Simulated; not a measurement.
# Tl2S (P-3m1): convergence with smearing width

Aim: find how far smearing width must go before the results for Tl2S settle, at r2SCAN. This setting moves, with any that are tied to it; all else stays.

The COD entry that gives the cell may itself be a prediction, so a difference from it is no test against experiment.

All numbers are computed with an electronic-structure code; they aren't measurements. Logs are shortened: lines on timing, memory, paths and dates and some standing lists are left out, and cuts for length are marked.

### 1 Starting point

It takes space group P-3m1 (No. 164, trigonal). Conventional cell: a = 4.050 Å, b = 4.050 Å, c = 6.063 Å, α = 90.00°, β = 90.00°, γ = 120.00°. Tl (site symmetry 3m) is surrounded by 3 S at 2.87 Å. S (site symmetry -3m) is surrounded by 6 Tl at 2.87 Å.

The cell comes from a database or a generator and needn't be the stable form of this composition.

### 2 With smearing width 0.3 eV

Input file input.yaml:

```yaml
crystal:
  lattice:
    - [4.05, 0.0, 0.0]
    - [-2.025, 3.5074028853, 0.0]
    - [0.0, 0.0, 6.0633333333]
  atoms:
    - { symbol: Tl, position: [0.6666666667, 0.3333333333, 0.2742] }
    - { symbol: Tl, position: [0.3333333333, 0.6666666667, 0.7258] }
    - { symbol: S, position: [0.0, 0.0, 0.0] }
hamiltonian:
  xc: r2scan
  pseudopotentials: { kind: paw }
kpoints:
  mp_grid: { grid: [6, 6, 4] }
scf:
  occupations: { method: cold, width: 0.3 }
output:
  forces: true
  stress: true
  eigenvalues: true
```

Potentials or basis: built-in PAW.

Started as:

```sh
dft run input.yaml --threads 2 --pin off --max-ram 5632MiB --backend cpu --events-out ev --progress --plain --runs-dir out
```

Run time: 7 s. Hardware: 2 threads of Intel Xeon at 2.50GHz (Skylake/Cascade Lake), shared host; peak memory 0.55 GiB.

What came out:

```
Free energy            : -23824.2106 eV
Pressure               : 2.6 GPa
Largest force          : 0.110 eV/Å
Band gap on the k mesh : none (metal or under the smearing width)
```

### 3 With smearing width 0.2 eV

Changes to input.yaml since step 2:

```diff
@@ -15,3 +15,3 @@
 scf:
-  occupations: { method: cold, width: 0.3 }
+  occupations: { method: cold, width: 0.2 }
 output:
```

Potentials or basis: built-in PAW.

Started as:

```sh
dft run input.yaml --threads 2 --pin off --max-ram 5632MiB --backend cpu --events-out ev --progress --plain --runs-dir out
```

Wall time 7.3 s (2 threads of Intel Xeon at 2.50GHz (Skylake/Cascade Lake), shared host); peak memory 0.55 GiB.

Results:

```yaml
Free_energy: -23824.2114 eV
Pressure: 2.6 GPa
Largest_force: 0.103 eV/Å
Band_gap_on_the_k_mesh: none (metal or under the smearing width)
```

### 4 With smearing width 0.15 eV

Changes to input.yaml since step 3:

```diff
@@ -15,3 +15,3 @@
 scf:
-  occupations: { method: cold, width: 0.2 }
+  occupations: { method: cold, width: 0.15 }
 output:
```

Started as:

```sh
dft run input.yaml --threads 2 --pin off --max-ram 5632MiB --backend cpu --events-out ev --progress --plain --runs-dir out
```

Wall time 7.1 s (2 threads of Intel Xeon at 2.50GHz (Skylake/Cascade Lake), shared host); peak memory 0.55 GiB.

What came out:

* Free energy: -23824.2118 eV
* Pressure: 2.7 GPa
* Largest force: 0.097 eV/Å
* Band gap on the k mesh: none (metal or under the smearing width)

### 5 With smearing width 0.1 eV

Changes to input.yaml since step 4:

```diff
@@ -15,3 +15,3 @@
 scf:
-  occupations: { method: cold, width: 0.15 }
+  occupations: { method: cold, width: 0.1 }
 output:
```

Started as:

```sh
dft run input.yaml --threads 2 --pin off --max-ram 5632MiB --backend cpu --events-out ev --progress --plain --runs-dir out
```

Wall time 6.3 s (2 threads of Intel Xeon at 2.50GHz (Skylake/Cascade Lake), shared host); peak memory 0.55 GiB.

Results:

```yaml
Free_energy: -23824.2122 eV
Pressure: 2.7 GPa
Largest_force: 0.091 eV/Å
Band_gap_on_the_k_mesh: none (metal or under the smearing width)
```

### 6 With smearing width 0.05 eV

Changes to input.yaml since step 5:

```diff
@@ -15,3 +15,3 @@
 scf:
-  occupations: { method: cold, width: 0.1 }
+  occupations: { method: cold, width: 0.05 }
 output:
```

Potentials or basis: built-in PAW.

Started as:

```sh
dft run input.yaml --threads 2 --pin off --max-ram 5632MiB --backend cpu --events-out ev --progress --plain --runs-dir out
```

It took 6.8 s on 2 threads of Intel Xeon at 2.50GHz (Skylake/Cascade Lake), shared host; peak memory 0.55 GiB.

Results (log left out):

- Free energy: -23824.2126 eV
- Pressure: 2.7 GPa
- Largest force: 0.097 eV/Å
- Band gap on the k mesh: none (metal or under the smearing width)

### 7 With smearing width 0.025 eV

Changes to input.yaml since step 6:

```diff
@@ -15,3 +15,3 @@
 scf:
-  occupations: { method: cold, width: 0.05 }
+  occupations: { method: cold, width: 0.025 }
 output:
```

Started as:

```sh
dft run input.yaml --threads 2 --pin off --max-ram 5632MiB --backend cpu --events-out ev --progress --plain --runs-dir out
```

It took 7.1 s on 2 threads of Intel Xeon at 2.50GHz (Skylake/Cascade Lake), shared host; peak memory 0.56 GiB.

The run converged. Its results:

| Property | Result |
| --- | --- |
| Free energy | -23824.2124 eV |
| Pressure | 2.7 GPa |
| Largest force | 0.098 eV/Å |
| Band gap on the k mesh | none (metal or under the smearing width) |

### 8 With smearing width 0.01 eV

Changes to input.yaml since step 7:

```diff
@@ -15,3 +15,3 @@
 scf:
-  occupations: { method: cold, width: 0.025 }
+  occupations: { method: cold, width: 0.01 }
 output:
```

Started as:

```sh
dft run input.yaml --threads 2 --pin off --max-ram 5632MiB --backend cpu --events-out ev --progress --plain --runs-dir out
```

Wall time 7.6 s (2 threads of Intel Xeon at 2.50GHz (Skylake/Cascade Lake), shared host); peak memory 0.55 GiB.

It converged, with:

- Free energy: -23824.2123 eV
- Pressure: 2.7 GPa
- Largest force: 0.098 eV/Å
- Band gap on the k mesh: none (metal or under the smearing width)

### 9 With smearing width 0.005 eV

Changes to input.yaml since step 8:

```diff
@@ -15,3 +15,3 @@
 scf:
-  occupations: { method: cold, width: 0.01 }
+  occupations: { method: cold, width: 0.005 }
 output:
```

Potentials or basis: built-in PAW.

Started as:

```sh
dft run input.yaml --threads 2 --pin off --max-ram 5632MiB --backend cpu --events-out ev --progress --plain --runs-dir out
```

The program printed:

```text
Warning: RAYON_NUM_THREADS=2 ignored (pool sized by the plan → 2); use --threads N
Engine: dft, x86_64-unknown-linux-gnu
Pseudopotentials: kind: paw
Pseudopotential: Tl, paw, valence charge 13, recommended cutoff 500 eV (meta_gga), Tl.paw
Pseudopotential: S, paw, valence charge 6, recommended cutoff 500 eV (meta_gga), S.paw
Functional definition: r2SCAN
  parameter k0 = 0.174
  parameter k1 = 0.065
  parameter a1 = 4.9479
  exchange = r2scan_x(k0 = k0, k1 = k1, a1 = a1)
  correlation = r2scan_c
Crystal: 3 atoms, lattice volume = 86.130 Å³
Basis set: ecut = 500 eV, 2225 PW (Γ), exchange–correlation on 120×120×180 points (64 copies of the dense FFT grid, shifted against one another)
Bands: 20, of which v1, the nominal top of the filled ones, is band 16 counted from 1 (15 counted from 0)
Symmetry: 12 space group operations
Space group: P-3m1 (ITA 164), of the structure as read, at distance tolerance 4.4e-5 Å
k-points: 24 of 144
Non-local potential: Tl, projectors of the file, l = 0: 2, l = 1: 2, l = 2: 2, l = 3: 1
Non-local potential: S, projectors of the file, l = 0: 2, l = 1: 2, l = 2: 2
PAW form: soft (Blöchl's): semilocal exchange-correlation on the pseudo side does not see the compensation charge
PAW frozen core: Tl, regenerated for the run's functional (the file was generated under x = pbe(κ = 0.804, μ = 0.2195149727645171), c = pbe(β = 0.06672455060314922))
PAW frozen core: S, regenerated for the run's functional (the file was generated under x = pbe(κ = 0.804, μ = 0.2195149727645171), c = pbe(β = 0.06672455060314922))
PAW one-centre angular grid: Tl, 590 points (default); XC on 160 Gauss nodes
PAW one-centre angular grid: S, 302 points (default); XC on 160 Gauss nodes
Initial density: superposition of atomic densities (neutral atoms: chi_scale 0, normalization atom), corrected by the library's trained network
Initial wavefunctions: pseudopotential atomic-orbital guess
Functional: x = r2scan, c = r2scan; τ floored in thin density (d = 2e-4 eV/Å³)
[... 11 lines left out ...]
SCF converged after 8 iterations
Stability not checked: this state was not tested for a lower state beside it, because cold or Methfessel-Paxton smearing, or corrected tetrahedra, fill the levels in a way that the test cannot read (fill_not_monotonic; see scf.lower_state_search)
Free energy (F): -23824.212272 eV
Harris-Foulkes:  -23824.212272 eV  (|F-HF|=8.17e-9)
Internal energy: -23824.212237 eV  (E = F + TS)
E sigma→0 (E₀):  -23824.212261 eV
Entropy (-TS):   -0.000035 eV (-0.012 meV/atom)
Fermi energy:    7.827509 eV
--- Per-component energies (eV) ---
  E_band       = -48.460708
  E_kinetic    = 775.571073
  E_local      = -2111.962008  (includes V_loc(G=0)·N_el)
  E_nonlocal   = 664.181832
  E_hartree    = 783.131848
  E_xc         = -530.033870
  E_vxc        = -409.157928  (∫ρ·V_xc dr)
  E_paw        = -20991.689641  (= ΣΔE_a)
  E_vpaw       = -561.992326  (= ΣTr[D̂ρ^β])
  E_aug_tail   = 0.000036  (compensation charges beyond the density's cutoff)
  E_vtau       = 28.636814  (kinetic-family band-sum trace: ∫τ·v_τ [+ j·A + Jᵃ·Aᵃ] dr)
  E_ewald      = -2415.381262
  E_core_change = 1.969755  (= ΣΔE_core)
  E_smearing   = -0.000035  (= −TS)
  E_closure    = -0.000000  (closes the sum)
  Σ components = -23824.212272   (vs F -23824.212272, Δ=0.00e0)
--- Forces (eV/Å), atoms counted from 1 ---
  atom   1  Tl     0.00000000     0.00000000     0.09807222
  atom   2  Tl    -0.00000000    -0.00000000    -0.09807222
  atom   3  S      0.00000000     0.00000000     0.00000000
  max |Σ_I F_I| component: 9.25e-18 eV/Å
--- Stress (GPa, compression-positive) ---
        2.797088      -0.000000       0.000000
       -0.000000       2.797088       0.000000
        0.000000       0.000000       2.380100
  P = ⅓ Tr σ = 2.6581 GPa (26.581 kbar)
--- Band table (eV; the first three rows and the last of 24) ---
  k-point 0: bands = ["-5.9798", "-3.9946", "-3.9888", "-3.9888", "-3.9725", "-3.9725", "-3.8778", "-3.8703", "-3.8703", "-3.7728", "-3.7728", "1.2042", "1.3416", "6.0066", "6.0066", "8.5446", "9.0073", "12.0905", "12.0905", "15.4232"]
  k-point 1: bands = ["-5.9522", "-4.0367", "-4.0367", "-3.9780", "-3.9486", "-3.9486", "-3.8825", "-3.8509", "-3.8509", "-3.7665", "-3.7665", "0.0858", "2.8668", "5.9896", "5.9896", "7.1951", "10.3275", "12.3676", "12.3676", "14.2967"]
  k-point 2: bands = ["-5.9239", "-4.0574", "-4.0574", "-3.9596", "-3.9596", "-3.9568", "-3.8909", "-3.8109", "-3.8109", "-3.7730", "-3.7730", "-0.3590", "4.0036", "5.9729", "5.9729", "6.1149", "11.8042", "12.3695", "12.8123", "12.8123"]
  k-point 23: bands = ["-5.6938", "-4.0334", "-4.0334", "-4.0198", "-3.9058", "-3.8610", "-3.8610", "-3.8217", "-3.7472", "-3.7472", "-2.9534", "1.8130", "1.8130", "4.3406", "4.7891", "4.7891", "11.0573", "11.2180", "11.2180", "12.0008"]
```

Wall time 7.2 s (2 threads of Intel Xeon at 2.50GHz (Skylake/Cascade Lake), shared host); peak memory 0.56 GiB.

What came out:

```
Free energy            : -23824.2123 eV
Pressure               : 2.7 GPa
Largest force          : 0.098 eV/Å
Band gap on the k mesh : none (metal or under the smearing width)
```

### 10 The series at a glance

| smearing width | energy less the tightest run, at zero smearing (meV/atom) | pressure (GPa) | largest force (eV/Å) | SCF cycles | CPU time (s) | peak memory (GiB) |
| --- | --- | --- | --- | --- | --- | --- |
| 0.3 eV | 0.16 | 2.60 | 0.110 | 8 | 12 | 0.55 |
| 0.2 eV | 0.14 | 2.63 | 0.103 | 7 | 11 | 0.55 |
| 0.15 eV | 0.02 | 2.66 | 0.097 | 7 | 11 | 0.55 |
| 0.1 eV | -0.09 | 2.69 | 0.091 | 7 | 11 | 0.55 |
| 0.05 eV | -0.08 | 2.66 | 0.097 | 7 | 11 | 0.55 |
| 0.025 eV | -0.03 | 2.66 | 0.098 | 7 | 11 | 0.56 |
| 0.01 eV | -0.01 | 2.66 | 0.098 | 8 | 12 | 0.55 |
| 0.005 eV | 0.00 | 2.66 | 0.098 | 8 | 12 | 0.56 |

Against the tightest run, the energy stays within 1 meV/atom from 0.3 eV on; the pressure stays within 0.1 GPa from 0.3 eV on; the largest force stays within 0.005 eV/Å from 0.05 eV on. Narrower smearing needs a denser k mesh, so at a fixed mesh the narrowest width isn't the most accurate. The tightest run that finished is the yardstick and may itself not be fully converged.

Caveats: the PAW data sets come from PBE, with cores solved anew for the run's functional, which leaves a small shift of forces and pressure.
